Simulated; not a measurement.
# NbB2: computed properties

The calculation used DFT PBEsol, scalar-relativistic, plane waves, PAW.

Settings: cutoff 420 eV, Γ-centred mesh 18×18×14 on the computed 3-atom cell, Gaussian smearing of 0.10 eV; no spin polarisation.

The structure is relaxed at this level of theory with its symmetry kept. Whether it is the stable form of this composition wasn't checked.

Symmetry: P6/mmm, No. 191, hexagonal system. The conventional cell has a = 3.096 Å, b = 3.096 Å, c = 3.288 Å, α = 90.00°, β = 90.00°, γ = 120.00°. Nb (site symmetry 6/mmm) is surrounded by 12 B at 2.43 Å. B (site symmetry -6m2) has 3 B at 1.79 Å as nearest neighbours.

- Volume per atom: 9.10 Å³
- Formation energy from the elements' standard states (uncorrected): -0.787 eV/atom
- Kohn–Sham band gap: none (metal)
- Density of states at the Fermi level: 1.00 states/eV per cell
- Löwdin character within 0.5 eV of the Fermi level: Nb 4d 72 %, B 2p 24 %
- Bulk modulus: 301 GPa
- Its pressure derivative: 4.0
- Bader charges (e): Nb (1 in the cell) 1.29, B (2 in the cell) -0.65

Cost: 9 runs of about 2.9 core-minutes in all, on Arm Neoverse V2 (shared hosts).